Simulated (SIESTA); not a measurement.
## InTe under changes of volume

One of the cells (33.424 Å³/atom); the others are scaled copies at fixed shape and fractional positions:

```
CELL_PARAMETERS angstrom
-4.30882 4.30882 3.60054
4.30882 -4.30882 3.60054
4.30882 4.30882 -3.60054
ATOMIC_POSITIONS crystal
Te 0.32082 0.82082 0.14165
Te 0.82082 0.67918 0.50000
Te 0.17918 0.32082 0.50000
Te 0.67918 0.17918 0.85835
In 0.75000 0.25000 0.50000
In 0.25000 0.75000 0.50000
In 0.25000 0.25000 0.00000
In 0.75000 0.75000 0.00000
```

The cell is a database's computed one.

- Program: SIESTA 5.4.2
- Functional: PBEsol
- Potentials or basis: PseudoDojo 0.4 standard (PBEsol files)
- Basis: DZP (energy shift 0.003 Ry; two zetas on semicore shells)
- Grid cutoff: 500 Ry
- Energy shift: 0.003 Ry
- k mesh: 4 × 4 × 4
- Occupations: fermi-dirac, width 0.05 eV
- Spin: no spin polarisation

```csv
volume (Å³/atom),energy over the lowest point (meV/atom),pressure (GPa),largest force (eV/Å)
31.418,3.72,1.4,0.784
32.087,0.00,0.4,0.607
32.755,?,?,?
33.424,3.38,-1.2,0.286
34.092,9.62,-1.8,0.153
34.761,18.46,-2.4,0.026
35.429,29.63,-2.9,0.095
```

Task: What does the run at 32.755 Å³/atom give?

Result: Energy over the lowest point 0.03 meV/atom; pressure -0.4 GPa; largest force 0.442 eV/Å.

Worked out: A Birch-Murnaghan fit of order 3 (a polynomial in V^(-2/3)) to the other rows has its minimum at 32.41 Å³/atom with B0 = V·E''(V) = 41 GPa and B' = 4.8 at fixed shape and positions, which overstates the stiffness. It gives 0.04 meV/atom at 32.755 Å³/atom, against the run's 0.03, and -dE/dV = -0.4 GPa, against -0.4.

Energies are extrapolated to zero smearing.

Caveats: the basis of atomic orbitals isn't converged, which shifts pressures, moduli and gaps.

Run times: 7 timed runs behind this (PBEsol single point; inputs of 8 atoms) took 2.1 to 2.7 min of wall time each (median 2.5 min), on one thread of Arm Neoverse V2. Launch command of the longest: `siesta InTe.fdf > InTe.out 2>&1`. The hosts were shared, so the times are rough.
